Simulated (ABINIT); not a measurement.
Input of an ABINIT 10.8.3 (patched build) run:

File run.abi:

```
# Pseudopotentials
pp_dirpath "./"
pseudos "Mo.GGA_PBE-JTH.xml, Se.GGA_PBE-JTH.xml"

# Structure
structure "poscar:POSCAR"
natom 3

# Plane-wave basis
ecut 408.170794 eV
pawecutdg 30.0
pawxcdev 0

# k points
kptopt 1
ngkpt 9 9 9
nshiftk 1
shiftk 0.0 0.0 0.0

# Exchange and correlation
ixc 11

# Bands and occupations
nband 17
occopt 3
tsmear 0.00183747

# SCF cycle
nstep 100
tolvrs 1.0e-9

# Output
iomode 3
prtwf 0
prteig 0
prtebands 0
enunit 1
prtden 1
prtvha 1
prtvclmb 1
prtpot 1
```

Contents of POSCAR:

```
MoSe2
1.0
    1.6600684646      0.9584409749      6.8597863850
   -1.6600684646      0.9584409749      6.8597863850
    0.0000000000     -1.9168819498      6.8597863850
Mo Se
1 2
Direct
    0.6667599600      0.6667599600      0.6667599600  Mo
    0.2530624500      0.2530624500      0.2530624500  Se
    0.4138445900      0.4138445900      0.4138445900  Se
```

Potentials or basis: JTH PAW PBE v2.0.

The run is started by

```sh
$ abinit run.abi > log 2>&1
```

**Question.** Predict the pressure.

**Answer.** 1.5 GPa.

**Question.** What does it give for the band gap on the k mesh?

**Answer.** 1.18 eV, indirect (least direct gap 1.43 eV).

**Question.** What does it give for the largest force?

**Answer.** 0.248 eV/Å.

Stress tensor (GPa, compression positive):
```
1.04 0.00 0.00
0.00 1.04 0.00
0.00 0.00 2.50
```

Caveat: an odd mesh through Γ misses points on the zone boundary, where band edges often lie.

Timing: the PBE single point behind this (3 atoms in its input) took 3.5 min on one thread of Arm Neoverse V1. The host was shared with other jobs, which can slow a run.
